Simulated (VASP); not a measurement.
# AgCl (Fm-3m) in VASP: notebook

One crystal, AgCl, is run at these levels: PBEsol; tasks: single point, relaxation of cell and atoms.

Everything below comes from runs of VASP 6.6.1. Logs are shortened: lines on timing, memory, paths and dates and some standing lists are left out, and cuts for length are marked.

**Measured values to compare with.**

A printed reference work, data compilation reports, for a bulk crystal of AgCl: band gap 3.249 eV (indirect).

The runs below are set against these values where they give the same quantity.

## Step 1: Starting point

Symmetry: Fm-3m, No. 225, cubic system. The conventional cell has a = 5.449 Å, b = 5.449 Å, c = 5.449 Å, α = 90.00°, β = 90.00°, γ = 90.00°. Ag (site symmetry m-3m) has 6 Cl at 2.72 Å as nearest neighbours. Cl (site symmetry m-3m) is surrounded by 6 Ag at 2.72 Å.

## Step 2: Single point, PBEsol

Contents of INCAR:

```
PREC     = Accurate       # precision mode
ENCUT    = 520            # plane-wave cutoff, eV
EDIFF    = 1E-7           # SCF threshold, eV
ISMEAR   = 0              # smearing method
SIGMA    = 0.02           # smearing width, eV
LREAL    = F              # projectors in reciprocal space
LASPH    = T              # aspherical terms in the spheres
NELM     = 100            # most SCF steps
ALGO     = Normal         # electronic algorithm
ISIF     = 2              # what is computed and relaxed
LWAVE    = F              # write WAVECAR
LCHARG   = F              # write CHGCAR
GGA      = PS             # functional
NBANDS   = 16             # bands
```

Contents of KPOINTS:

```
regular mesh
0
Gamma
  8 8 8
```

Contents of POSCAR:

```
AgCl
1.0
    0.0000000000      2.7244813835      2.7244813835
    2.7244813835      0.0000000000      2.7244813835
    2.7244813835      2.7244813835      0.0000000000
Ag Cl
1 1
Direct
    0.5000000000      0.5000000000      0.5000000000
    0.0000000000      0.0000000000      0.0000000000
```

Potentials or basis: VASP PAW PBE potentials, release 64 (Ag, Cl).

The run is started by

```console
cat potpaw_PBE.64/Ag/POTCAR potpaw_PBE.64/Cl/POTCAR > POTCAR
mpirun -np 1 vasp_std > vasp.out
```

OUTCAR:

```text
PREC = Accurate
   ENCUT = 520
   EDIFF = 1E-7
   ISMEAR = 0
   LREAL = F
   LASPH = T
   NELM = 100
   ISIF = 2
   GGA = PS

 ion  position               nearest neighbor table
   1  0.500  0.500  0.500-   2 2.72   2 2.72   2 2.72   2 2.72   2 2.72   2 2.72
   2  0.000  0.000  0.000-   1 2.72   1 2.72   1 2.72   1 2.72   1 2.72   1 2.72

  LATTYP: Found a face centered cubic cell.
 ALAT       =     5.4489627670

  Lattice vectors:

 A1 = (   0.0000000000,   2.7244813835,   2.7244813835)
 A2 = (   2.7244813835,   0.0000000000,   2.7244813835)
 A3 = (   2.7244813835,   2.7244813835,   0.0000000000)

Analysis of symmetry for initial positions (statically):
=====================================================================
 Subroutine PRICEL returns:
 Original cell was already a primitive cell.

 Routine SETGRP: Setting up the symmetry group for a
 face centered cubic supercell.

 Subroutine GETGRP returns: Found 48 space group operations
 (whereof 48 operations were pure point group operations)
 out of a pool of 48 trial point group operations.

The static configuration has the point symmetry O_h .

Analysis of symmetry for dynamics (positions and initial velocities):
=====================================================================
 Subroutine PRICEL returns:
 Original cell was already a primitive cell.

 Routine SETGRP: Setting up the symmetry group for a
 face centered cubic supercell.

 Subroutine GETGRP returns: Found 48 space group operations
 (whereof 48 operations were pure point group operations)
 out of a pool of 48 trial point group operations.

The dynamic configuration has the point symmetry O_h .

 Subroutine INISYM returns: Found 48 space group operations
 (whereof 48 operations are pure point group operations),
 and found     1 'primitive' translations

----------------------------------------------------------------------------------------

                                     Primitive cell

  volume of cell :      40.4466

  direct lattice vectors                    reciprocal lattice vectors
     0.000000000  2.724481384  2.724481384    -0.183521166  0.183521166  0.183521166
     2.724481384  0.000000000  2.724481384     0.183521166 -0.183521166  0.183521166
     2.724481384  2.724481384  0.000000000     0.183521166  0.183521166 -0.183521166

  length of vectors
     3.852998523  3.852998523  3.852998523     0.317867984  0.317867984  0.317867984

[... 79 lines left out ...]
   NELM   =    100;   NELMIN=  2; NELMDL= -5     # of ELM steps
   EDIFF  = 0.1E-06   stopping-criterion for ELM
   LREAL  =      F    real-space projection
   EDIFFG = 0.1E-05   stopping-criterion for IOM
   NSW    =      0    number of steps for IOM
   IBRION =     -1    ionic relax: 0-MD 1-quasi-New 2-CG
   NFREE  =      0    steps in history (QN), initial steepest desc. (CG)
   ISIF   =      2    stress and relaxation
   ISYM   =      2    0-nonsym 1-usesym 2-fastsym
   POTIM  = 0.5000    time-step for ionic-motion
   TEBEG  =    0.0;   TEEND  =   0.0 temperature during run
   PSTRESS=    0.0 pullay stress
   NELECT =      18.0000    total number of electrons
   NUPDOWN=      -1.0000    fix difference up-down
   EMIN   =  10.00;   EMAX   =-10.00  energy-range for DOS
   EFERMI =   0.00;   METHOD = LEGACY
   ISMEAR =     0;   SIGMA  =   0.02  broadening in eV -4-tet -1-fermi 0-gaus
   EFERMI_NEDOS =   21; number of points for ismear=-14 and -15
   IALGO  =     38    algorithm
   IMIX   =      4    mixing-type and parameters
     AMIX     =   0.40;   BMIX     =  1.00
     AMIX_MAG =   1.60;   BMIX_MAG =  1.00
  volume/ion in A,a.u.               =      20.22       136.47
  Fermi-wavevector in a.u.,A,eV,Ry     =   1.249890  2.361950 21.255365  1.562225
  Thomas-Fermi vector in A             =   2.383910
   LORBIT       =      0    0 simple, 1 ext, 2 COOP (PROOUT), +10 PAW based schemes
   GGA     = PS    functional components
   LHFCALC =     F    Hartree Fock is set to
   AEXX    =    0.0000 exact exchange contribution
   IVDW    =     0    specifies the selected vdW correction
   LEPSILON=     F    determine dielectric tensor
   LRPA    =     F    only Hartree local field effects (RPA)
 non-spin polarized calculation
 Gauss-broadening in eV      SIGMA  =   0.02
  energy-cutoff  :      520.00
  volume of cell :       40.45
 maximum number of plane-waves:      1106
 NGX is ok and might be reduce to    30
   NGX = 15   NGY = 15   NGZ = 15

 number of electron      18.0000001 magnetization

 Free energy of the ion-electron system (eV)
  ---------------------------------------------------
  ext. energy  EPLUGINS =         0.00000000
  ---------------------------------------------------
  free energy    TOTEN  =        -6.06103764 eV

  energy without entropy =       -6.06103764  energy(sigma->0) =       -6.06103764

 E-fermi :   4.5880     XC(G=0): -10.4955

 val. band max:        4.4067789276   @ k =   0.5000   0.0000   0.0000
 cond. band min:       5.1288989975   @ k =   0.0000   0.0000   0.0000
 fundamental gap:      0.7221200699
 Fermi energy:         4.5880169790

 k-point     1 :       0.0000    0.0000    0.0000
  band No.  band energies     occupation
      1     -11.1062      2.00000
      2       1.7010      2.00000
      3       1.7010      2.00000
      4       1.7010      2.00000
      5       1.7441      2.00000
      6       1.7441      2.00000
[... 433 lines left out ...]
      3      -0.0946      2.00000
      4      -0.0282      2.00000
      5       2.0542      2.00000
      6       2.1311      2.00000
[... 8 lines left out ...]
     15      17.9510      0.00000
     16      19.4463      0.00000

 [... further k-points ...]

------------------------ aborting loop because EDIFF is reached ----------------------------------------

  FORCE on cell =-STRESS in cart. coord.  units (eV):
  Direction    XX          YY          ZZ          XY          YZ          ZX
  --------------------------------------------------------------------------------------
  -------------------------------------------------------------------------------------
  Total       -0.0372952     -0.0372952     -0.0372952      0.0000000      0.0000000      0.0000000
  in kB       -1.4773466     -1.4773466     -1.4773466      0.0000000      0.0000000      0.0000000
  external PRESSURE =      -1.4773466 kB  Pullay stress =       0.0000000 kB

 VOLUME and BASIS-vectors are now :
 -----------------------------------------------------------------------------
  energy-cutoff  :      520.00
  volume of cell :       40.45
      direct lattice vectors                 reciprocal lattice vectors
     0.000000000  2.724481384  2.724481384    -0.183521166  0.183521166  0.183521166
     2.724481384  0.000000000  2.724481384     0.183521166 -0.183521166  0.183521166
     2.724481384  2.724481384  0.000000000     0.183521166  0.183521166 -0.183521166

 POSITION                                       TOTAL-FORCE (eV/Angst)
 -----------------------------------------------------------------------------------
      2.72448      2.72448      2.72448        -0.000000      0.000000      0.000000
      0.00000      0.00000      0.00000         0.000000     -0.000000     -0.000000
 -----------------------------------------------------------------------------------
    total drift:                                0.000000      0.000000      0.000000

  FREE ENERGIE OF THE ION-ELECTRON SYSTEM (eV)
  ---------------------------------------------------
  free  energy   TOTEN  =        -6.0610376399 eV

  energy  without entropy=       -6.0610376399  energy(sigma->0) =       -6.06103764
```

OSZICAR:

```text
N       E                     dE             d eps       ncg     rms          rms(c)
DAV:   1     0.895285395573E+02    0.89529E+02   -0.86240E+03   936   0.102E+03
DAV:   2    -0.341058262963E+01   -0.92939E+02   -0.85256E+02  1112   0.218E+02
DAV:   3    -0.620745165205E+01   -0.27969E+01   -0.27881E+01  1216   0.386E+01
DAV:   4    -0.622043468773E+01   -0.12983E-01   -0.12981E-01  1128   0.303E+00
DAV:   5    -0.622056976534E+01   -0.13508E-03   -0.13508E-03  1232   0.307E-01    0.747E+00
DAV:   6    -0.606538885451E+01    0.15518E+00   -0.28057E-01  1200   0.711E+00    0.483E+00
DAV:   7    -0.606240424574E+01    0.29846E-02   -0.66145E-02  1040   0.171E+00    0.208E+00
DAV:   8    -0.606104431208E+01    0.13599E-02   -0.35976E-03  1096   0.626E-01    0.310E-01
DAV:   9    -0.606101263142E+01    0.31681E-04   -0.39414E-04  1184   0.251E-01    0.424E-02
DAV:  10    -0.606103362437E+01   -0.20993E-04   -0.29926E-05  1184   0.518E-02    0.147E-02
DAV:  11    -0.606103764508E+01   -0.40207E-05   -0.32978E-06  1152   0.147E-02    0.281E-03
DAV:  12    -0.606103763994E+01    0.51389E-08   -0.22472E-07  1048   0.352E-03
   1 F= -.60610376E+01 E0= -.60610376E+01  d E =-.382661E-39
```

Run time: 17 s. Hardware: 1 thread of Intel Xeon Platinum 8259CL at 2.50GHz (Skylake/Cascade Lake), shared host; peak memory 0.17 GiB.

What came out:

- Free energy: -6.0610 eV
- Pressure: -0.1 GPa
- Band gap on the k mesh: 0.72 eV, indirect (least direct gap 3.22 eV)

Levels at points of the mesh, in eV from the valence-band top:
```tsv
k point	band 5	band 6	band 7	band 8	band 9	band 10	band 11	band 12	band 13	band 14
(0.00, 0.00, 0.00)	-2.66	-2.66	-2.56	-2.56	-2.56	0.72	10.73	10.73	10.73	12.00
(0.50, 0.00, 0.00)	-2.28	-2.28	-1.93	0.00	0.00	3.88	6.74	7.42	7.42	13.52
(0.50, 0.50, 0.00)	-3.10	-2.44	-2.14	-2.14	-2.02	2.14	7.78	8.63	11.62	11.62
```

Caveat: the PAW data sets were made with another functional, which shifts forces and pressure a little.

## Step 3: Relaxation of cell and atoms, PBEsol

This run uses another cell than the first one, of 21.33 Å³/atom, 1.055 times its volume.

Contents of INCAR:

```
SYSTEM = AgCl
PREC = Accurate
ENCUT = 600
EDIFF = 1E-6
ISMEAR = 0
SIGMA = 0.02
LREAL = .False.
LASPH = .True.
NELM = 100
ALGO = Normal
ISIF = 3
LWAVE = .False.
LCHARG = .False.
GGA = PS
IBRION = 2
NSW = 100
EDIFFG = -0.005
```

Contents of KPOINTS:

```
regular mesh
0
Gamma
  8 8 8
  0 0 0
```

Contents of POSCAR:

```
AgCl
1.0
    0.0000000000      2.7731500000      2.7731500000
    2.7731500000      0.0000000000      2.7731500000
    2.7731500000      2.7731500000      0.0000000000
Ag Cl
1 1
Direct
    0.5000000000      0.5000000000      0.5000000000
    0.0000000000      0.0000000000      0.0000000000
```

Potentials or basis: VASP PAW PBE potentials, release 64 (Ag, Cl).

The run is started by

```console
cat potpaw_PBE.64/Ag/POTCAR potpaw_PBE.64/Cl/POTCAR > POTCAR
mpirun -np 1 vasp_std > vasp.out
```

Wall time 25 s (1 thread of Intel Xeon Platinum 8259CL at 2.50GHz (Skylake/Cascade Lake), shared host); peak memory 0.2 GiB.

The run converged. Its results:

```
Free energy                            : -6.0620 eV
Relaxed volume                         : 20.19 Å³/atom
Relaxed cell                           : a = 3.851 Å, b = 3.851 Å, c = 3.851 Å, α = 60.00°, β = 60.00°, γ = 60.00°
Space group after relaxing (to 0.05 Å) : Fm-3m (No. 225)
Energy gained by relaxing              : 10.2 meV/atom
Ionic steps                            : 3
Pressure after relaxing                : 0.0 GPa
Band gap on the k mesh                 : 0.72 eV, indirect (least direct gap 3.23 eV)
```

Step by step:
```csv
step,energy change (eV),largest force (eV/Å),pressure (GPa),volume (Å³)
1,0.0000,0.0000,-2.70,42.65
2,-0.0203,0.0000,-0.13,40.47
3,-0.0204,0.0000,-0.01,40.38
```

Final structure:
```cif
data_structure
_symmetry_space_group_name_H-M 'P 1'
_symmetry_Int_Tables_number 1
_cell_length_a 3.8509
_cell_length_b 3.8509
_cell_length_c 3.8509
_cell_angle_alpha 60.000
_cell_angle_beta 60.000
_cell_angle_gamma 60.000
_cell_volume 40.38
loop_
_atom_site_label
_atom_site_type_symbol
_atom_site_fract_x
_atom_site_fract_y
_atom_site_fract_z
_atom_site_occupancy
Ag1 Ag 0.50000 0.50000 0.50000 1
Cl1 Cl 0.00000 0.00000 0.00000 1
```

Levels at points of the mesh, in eV from the valence-band top:
```
           k point  band 6  band 7  band 8  band 9  band 10  band 11  band 12  band 13
(0.00, 0.00, 0.00)   -2.67   -2.56   -2.56   -2.56     0.72    10.72    10.72    10.72
(0.50, 0.00, 0.00)   -2.28   -1.94    0.00    0.00     3.88     6.75     7.42     7.42
(0.50, 0.50, 0.00)   -2.45   -2.14   -2.14   -2.02     2.14     7.78     8.64    11.63
```

Caveat: the PAW data sets were made with another functional, which shifts forces and pressure a little.

[end of part 1 of 2]
